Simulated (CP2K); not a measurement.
Crystal: GaAs.

```
As Ga
1.0
     3.99359    0.00000    0.00000
    -1.99680    3.45855    0.00000
     0.00000    0.00000    6.58611
As Ga
2 2
Cartesian
  1.9968 1.1529 5.7564
  0.0000 2.3057 2.4633
  1.9968 1.1529 3.2929
  0.0000 2.3057 6.5860
```

Measurements of this composition are mostly on another form, of space group No. 216.

Program: CP2K 2026.2. Alike in all runs: task single point; potentials or basis POTENTIAL_UZH As GTH-PBE-q5, Ga GTH-PBE-q13; TZVP-MOLOPT-PBE-GTH basis; no spin polarisation; cell as given; k mesh 8 × 8 × 4; smearing fermi-dirac 0.05 eV.

Task: Order these runs on this cell by their band gap on the k mesh, lowest first.
A. level r2SCAN
B. level LDA
C. level AM05

Result: B (0.20 eV), C (0.35 eV), A (0.58 eV).

Caveats: the basis of atomic orbitals isn't converged, which shifts pressures, moduli and gaps.

A k mesh can miss the band edges.

Runs at the PBE level aren't shown here.

Wall times with 4 atoms in the input: LDA single point, 46 s; AM05 single point, 52 s; r2SCAN single point, 2.2 min. They ran on one thread of Arm Neoverse V2. The times give a sense of scale, and aren't a controlled comparison. The hosts were shared with other jobs, which can slow a run.
